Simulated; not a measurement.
HgTe: stiffness from a series of strains

```xyz
2
Lattice="0.0000 3.2235 3.2235 3.2235 0.0000 3.2235 3.2235 3.2235 0.0000" Properties=species:S:1:pos:R:3 pbc="T T T"
Hg    0.0000    0.0000    0.0000
Te    4.8353    4.8353    4.8353
```

Atom numbers follow the list: Hg1, Te2.

The cell is COD entry 1539232, as deposited and not checked against the literature; nothing was relaxed.

Spin–orbit coupling is left out, though it moves levels of the heavy atoms by tenths of an eV or more.

Level of theory: DFT, PBE, all-electron LAPW, scalar-relativistic.

The runs use a Γ-centred 11×11×11 k mesh, Fermi–Dirac smearing of 0.03 eV, basis error target 0.5 meV/atom, no spin polarisation.

The strain is applied along the Cartesian axes of the cell as listed (the other components stay zero). Fractional coordinates are held (clamped ions).

σ is the change of stress from the unstrained cell, whose pressure is 4.07 GPa (positive in compression); in σ tension is positive, so slopes are stress–strain coefficients at that pressure. In a metal the k mesh adds noise.

Only quantities that a quadratic follows smoothly over the whole series are listed; rougher ones are left out.

```
    εzz  σzz (GPa)  σxx (GPa)
-0.0300      -1.94      -1.65
-0.0100      -0.63      -0.52
 0.0000       0.00       0.00
 0.0100       0.61       0.49
 0.0200       1.20       0.94
 0.0300       1.78       1.37
```

(1) Fit the series and read off the stiffness at zero strain.

(2) One run, at εzz = -0.0200, is withheld. Predict its row.

Answers

(1) Least-squares fits y = p0 + p1 x + p2 x² to the rows give σzz (GPa): p1 = 62, p2 = -88; σxx (GPa): p1 = 50.3, p2 = -160. So C11 = 62 GPa and C12 = 50 GPa, which gives B = (C11 + 2 C12)/3 = 54 GPa.

(2) The fits give -1.28, -1.07; the run gave -1.27, -1.07.

Time and hardware: 7 timed runs behind this (inputs of 2 atoms) needed 59 s to 2.2 min of wall time each (median 72 s), on one thread of Arm Neoverse V2 or Intel Xeon 6975P-C (Granite Rapids), where recorded. Launch command of the longest: `dft run input.yaml --threads 1 --pin off --max-ram 3072MiB --backend cpu --events-out ev --progress --plain --runs-dir out`. Some hosts were shared with other jobs. The program was a development build.
